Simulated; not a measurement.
## ThSi2: atoms 2, 3 slide by one cell vector a

Computed with DFT, r2SCAN, all-electron LAPW, scalar-relativistic.

Command: `dft run input.yaml --threads 4 --pin off --max-ram 6144MiB --backend cpu --events-out ev --progress --plain --runs-dir out` The run took 41 min on 4 threads of Intel(R) Xeon(R) 6975P-C (Granite Rapids), on a shared host, peak memory 3.5 GiB.

```yaml
crystal:
  lattice:
    - [3.985, 0.0, 0.0]
    - [-1.9925, 3.4511112341, 0.0]
    - [0.0, 0.0, 4.22]
  atoms:
    - { symbol: Th, position: [0.0, 0.0, 0.0] }
    - { symbol: Si, position: [0.3333333333, 0.6666666667, 0.5] }
    - { symbol: Si, position: [0.6666666667, 0.3333333333, 0.5] }
kpoints:
  mp_grid: { grid: [7, 7, 5] }
scf:
  occupations: { method: fermi_dirac, width: 0.05 }
hamiltonian:
  xc: r2scan
  pseudopotentials: { kind: all_electron, lapw: { basis_error: 0.001 } }
output:
  forces: true
neb:
  images: 3
  f_tol: 0.05
  max_iterations: 40
  relax_end_points: true
  final_atoms:
    - { symbol: Th, position: [0.0, 0.0, 0.0] }
    - { symbol: Si, position: [1.3333333333, 0.6666666667, 0.5] }
    - { symbol: Si, position: [1.6666666667, 0.3333333333, 0.5] }
```

No spin–orbit coupling, which matters for the heavy atoms here.

The cell comes from COD entry 4124656, which wasn't checked; take it as a given geometry.

Energies of the images in meV per cell, from the first image of the last iteration (-735183.2794 eV):

```json
{"iteration": "0", "image 0": "0", "image 1": "3018", "image 2": "7597", "image 3": "3018", "image 4": "0"}
{"iteration": "1", "image 0": "0", "image 1": "2813", "image 2": "6263", "image 3": "2813", "image 4": "0"}
{"iteration": "3", "image 0": "0", "image 1": "2850", "image 2": "3926", "image 3": "2850", "image 4": "0"}
{"iteration": "5", "image 0": "0", "image 1": "3136", "image 2": "2151", "image 3": "3136", "image 4": "0"}
{"iteration": "7", "image 0": "0", "image 1": "3434", "image 2": "35", "image 3": "3434", "image 4": "0"}
{"iteration": "9", "image 0": "0", "image 1": "3422", "image 2": "1", "image 3": "3423", "image 4": "0"}
{"iteration": "10", "image 0": "0", "image 1": "3420", "image 2": "0", "image 3": "3420", "image 4": "0"}
{"iteration": "12", "image 0": "0", "image 1": "3378", "image 2": "12", "image 3": "3415", "image 4": "0"}
{"iteration": "14", "image 0": "0", "image 1": "3267", "image 2": "17", "image 3": "3372", "image 4": "0"}
{"iteration": "16", "image 0": "0", "image 1": "3234", "image 2": "8", "image 3": "3290", "image 4": "0"}
```

Question: Give the energy profile of the last iteration and its highest point.

Answer: 0, 3234, 0, 3234, 0 meV; the highest image, number 1, lies 3234 meV over the first. All periodic images of the moving atoms move together, so this isn't the barrier of a lone defect. With so few images, further maxima between them can be missed.

Question: What are the positions (Å) and forces (eV/Å) of that image?

Answer: 
```
Th    0.0002   -0.0002    0.0000    -0.001   0.005  -0.001
Si    0.9963    1.7256    1.8312    -0.009  -0.001   0.001
Si    2.9886    1.7257    2.3887     0.010  -0.004   0.000
```
